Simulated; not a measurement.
Property card for MnMoN₂

Computed with DFT PBE, scalar-relativistic, plane waves, PAW.

Plane waves to 420 eV, a k mesh through Γ of 14×14×14 on the computed 4-atom cell and Gaussian smearing (0.10 eV); collinear spin from starting moments 2.1 -1.1 0.0 0.0 μB.

The structure is relaxed at this level of theory with its symmetry kept, and needn't be the ground state of this composition.

```
Mn Mo N
1.0
    -2.02614    2.43423    2.67314
     2.02614   -2.43423    2.67314
     2.02614    2.43423   -2.67314
Mn Mo N
1 1 2
Direct
  0.50000 0.00000 0.50000
  0.00000 0.50000 0.50000
  0.86694 0.00000 0.86694
  0.13306 0.00000 0.13306
```

(1) Formation energy from the elements' standard states (uncorrected)?

(2) Kohn–Sham band gap?

(3) Density of states at the Fermi level?

(4) Orbital (Löwdin) character within 0.5 eV of the Fermi level?

(5) Bader charge by site (e)?

(6) Total moment?

(7) Moment by site (μB)?

Only this magnetic start was tried.

Results:

(1) +0.842 eV/atom.

(2) none (metal).

(3) 2.3 states/eV per cell.

(4) Mo 4d 49 %, Mn 3d 34 %, N 2p 10 %.

(5) Mn (1 in the cell) 0.71, Mo (1 in the cell) 0.98, N (2 in the cell) -0.84.

(6) 0.61 μB per cell.

(7) Mn1 1.94, Mo2 -0.98.

Another cell of MnMoN2 relaxed alike, in P6_3/mmc, lies 1.19 eV/atom lower, so this cell isn't the stable form at this level.

The cell was found from a structure generator's guess, not taken from experiment. Löwdin shares on free-atom orbitals overweight diffuse shells.

Time and hardware: 3 of the runs behind this (inputs of 4 to 8 atoms) needed 1.7 to 4.7 min of wall time each, on one thread of Intel Xeon 6975P-C (Granite Rapids). Launch command: `dft run input.yaml --threads 1 --pin off --max-ram 2560MiB --backend cpu --events-out ev --progress --plain --runs-dir out`. The hosts were shared, and the program was a development build.
